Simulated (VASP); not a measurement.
Runs of VASP 6.6.1 on Ag3Pt4. The cell holds a slab with vacuum, 7 atoms: a = 2.795 Å, b = 2.795 Å, c = 29.239 Å, α = 90.00°, β = 90.00°, γ = 120.00°. 

| level | potentials or basis | gap on the mesh (eV) | largest force (eV/Å) | work function (eV) |
| --- | --- | --- | --- | --- |
| PW91 | VASP PAW PBE potentials, release 64 (Pt, Ag) | none | 0.12 | (a) |
| PBEsol | VASP PAW PBE potentials, release 64 (Pt, Ag) | none | 0.29 | 5.87 |
| LDA | VASP PAW LDA potentials, release 64 (Pt, Ag) | none | 0.48 | 6.13 |
| RPBE | VASP PAW PBE potentials, release 64 (Pt, Ag) | none | (c) | 5.56 |
| BLYP | VASP PAW PBE potentials, release 64 (Pt, Ag) | none | 0.55 | (b) |

Alike in all rows: task work function; no spin polarisation; cell as given; k mesh 8 × 8 × 1; cutoff (eV) 520; smearing fermi-dirac 0.05 eV.

Q: Estimate the missing entries.

A: (a) 5.78; (b) 5.46; (c) 0.25.

Caveats: the PAW data sets were made with another functional, which shifts forces and pressure a little (some runs).

A k mesh can miss the band edges, and the runs leave out spin-orbit coupling on Ag, Pt.

A gap of «none» marks a metal or a gap under the smearing width.

Runs at the PBE level aren't shown here.

Time and hardware: 5 timed runs behind this needed 89 s to 4.4 min of wall time each (median 96 s), on one MPI rank of Intel Xeon 6975P-C (Granite Rapids). Launch command: `mpirun -np 1 vasp_std > vasp.out`. The hosts were shared with other jobs.
